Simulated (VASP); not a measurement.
Runs of VASP 6.6.1 on SiRu. The structure is cubic, space group Pm-3m (No. 221). Conventional cell: a = 2.916 Å, b = 2.916 Å, c = 2.916 Å, α = 90.00°, β = 90.00°, γ = 90.00°. Around Si (site symmetry m-3m) lie 8 Ru at 2.53 Å. Ru (site symmetry m-3m) is surrounded by 8 Si at 2.53 Å. The cell comes from a database or a generator and needn't be the stable form of this composition.

```tsv
task	cell	k mesh	cutoff (eV)	smearing	gap on the mesh (eV)	pressure (GPa)	relaxed volume (Å³/atom)
single point	cell and atoms relaxed tightly for response	14 × 14 × 14	520	fermi-dirac 0.15 eV	none	-0.1	-
single point	Pm-3m, 12.4 Å³/atom	6 × 6 × 6	520	gaussian 0.1 eV	none	(a)	-
relaxation of cell and atoms	relaxed	14 × 14 × 14	600	gaussian 0.1 eV	none	0.0	12.65
single point	Pm-3m, 12.65 Å³/atom	14 × 14 × 14	520	gaussian 0.1 eV	none	0.0	-
relaxation of cell and atoms	relaxed from: cell and atoms relaxed tightly for response	14 × 14 × 14	600	fermi-dirac 0.15 eV	none	0.0	12.66
```

Alike in all rows: level PBE; potentials or basis VASP PAW PBE potentials, release 64 (Si, Ru_pv); no spin polarisation.

Fill in the values left out.

(a) 6.0.

A k mesh can miss the band edges, and the runs leave out spin-orbit coupling on Ru.

A gap of «none» marks a metal or a gap under the smearing width.

Wall times with 2 atoms in the input: PBE single point (3 runs), 4.5 to 20 s each; PBE cell relaxation (2 runs), 34 to 40 s each. They ran on one MPI rank of Intel Xeon Platinum 8488C (Sapphire Rapids). Launch command: `mpirun -np 1 vasp_std > vasp.out`. Each time covers all that its run computed. The hosts were shared with other jobs.
